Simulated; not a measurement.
# CaPd2 at several levels of theory

One geometry, relaxed with PBE, and single points on it; plane waves with PAW potentials, scalar-relativistic unless the row names spin-orbit coupling. No spin polarisation. Meshes are on the primitive cell of 6 atoms. Gaps are the least over mesh and band path; pressure is positive in compression. Smearing is Gaussian, 0.10 eV.

```cif
data_structure
_symmetry_space_group_name_H-M 'P 1'
_symmetry_Int_Tables_number 1
_cell_length_a 5.4733
_cell_length_b 5.4733
_cell_length_c 5.4733
_cell_angle_alpha 60.000
_cell_angle_beta 60.000
_cell_angle_gamma 60.000
_cell_volume 115.94
loop_
_atom_site_label
_atom_site_type_symbol
_atom_site_fract_x
_atom_site_fract_y
_atom_site_fract_z
_atom_site_occupancy
Ca1 Ca 0.75000 0.75000 0.75000 1
Ca2 Ca 0.50000 0.50000 0.50000 1
Pd1 Pd 0.12500 0.62500 0.12500 1
Pd2 Pd 0.12500 0.12500 0.62500 1
Pd3 Pd 0.62500 0.12500 0.12500 1
Pd4 Pd 0.12500 0.12500 0.12500 1
```

| level | cutoff (eV) | k mesh | gap (eV) | pressure (GPa) | rough cost with bands (core-min) |
| --- | --- | --- | --- | --- | --- |
| PBE | 420 | 8×8×8 | 0 | 0.0 | 1.2 |

What do r2SCAN, PBE with spin-orbit coupling, LDA give on the same cell?

```
                       level cutoff (eV) k mesh gap (eV) pressure (GPa) rough cost with bands (core-min)
                      r2SCAN          500   8×8×8         0            -2.7                               1.9
PBE with spin-orbit coupling          420   8×8×8         0             0.0                                 6
                         LDA          420   8×8×8         0            -8.8                               1.1
```